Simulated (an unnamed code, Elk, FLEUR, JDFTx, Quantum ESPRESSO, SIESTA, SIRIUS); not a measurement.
# LiCl: 7 runs at one level of theory

```
Cl Li
1.0
     0.00000    2.56477    2.56477
     2.56477    0.00000    2.56477
     2.56477    2.56477    0.00000
Cl Li
1 1
Direct
  0.50000 0.50000 0.50000
  0.00000 0.00000 0.00000
```

Alike in all runs: task equation of state; functional PBEsol; k mesh 9 × 9 × 9; occupations fermi-dirac, width 0.05 eV; no spin polarisation; no spin-orbit coupling.

| program and potentials | plane-wave cutoff (eV) | notes | equilibrium volume (Å³/atom) | bulk modulus (GPa) |
| --- | --- | --- | --- | --- |
| SIESTA, files PseudoDojo sr-pbesol-0.4.1-standard, DZP (energy shift 0.003 Ry; two zetas on semicore shells) | - | atomic basis | 16.37 | 33.6 |
| Quantum ESPRESSO, PseudoDojo 0.4.1 SR PBEsol standard | 1007 | - | 16.22 | 35.1 |
| Elk, all-electron APW+lo, large basis | - | - | 16.23 | 35.0 |
| FLEUR, all-electron, FLAPW | - | - | 16.23 | 35.0 |
| JDFTx, PseudoDojo-SR-PBEsol-0.4.1-standard | 1007 | - | 16.22 | 35.1 |
| unnamed code, all-electron LAPW, scalar-relativistic | - | - | 16.23 | 35.1 |
| SIRIUS, all-electron FP-LAPW, apw+lo standard | - | - | 16.22 | 35.2 |

The equilibrium volume spans 16.22 (SIRIUS, all-electron FP-LAPW, apw+lo standard) to 16.37 Å³/atom (SIESTA, files PseudoDojo sr-pbesol-0.4.1-standard, DZP (energy shift 0.003 Ry; two zetas on semicore shells)), with all-electron results at 16.22 to 16.23. The bulk modulus spans 33.6 (SIESTA, files PseudoDojo sr-pbesol-0.4.1-standard, DZP (energy shift 0.003 Ry; two zetas on semicore shells)) to 35.2 GPa (SIRIUS, all-electron FP-LAPW, apw+lo standard), with all-electron results at 35.0 to 35.2. The bulk modulus of SIESTA, files PseudoDojo sr-pbesol-0.4.1-standard, DZP (energy shift 0.003 Ry; two zetas on semicore shells) lies far from the others; the cause wasn't traced. Rows in atomic bases carry the error of their basis and grid, which can be large.

The functional is the same throughout but for its coding, so the spread measures potentials, basis and numerics; runs on potential files found faulty are left out.

Wall time with 2 atoms in the input: PBEsol equation of state in the unnamed code, 16 s on one thread. Time covers all that its run computed. The hosts were shared, and the unnamed code was a development build. Quantum ESPRESSO was version 7.5.
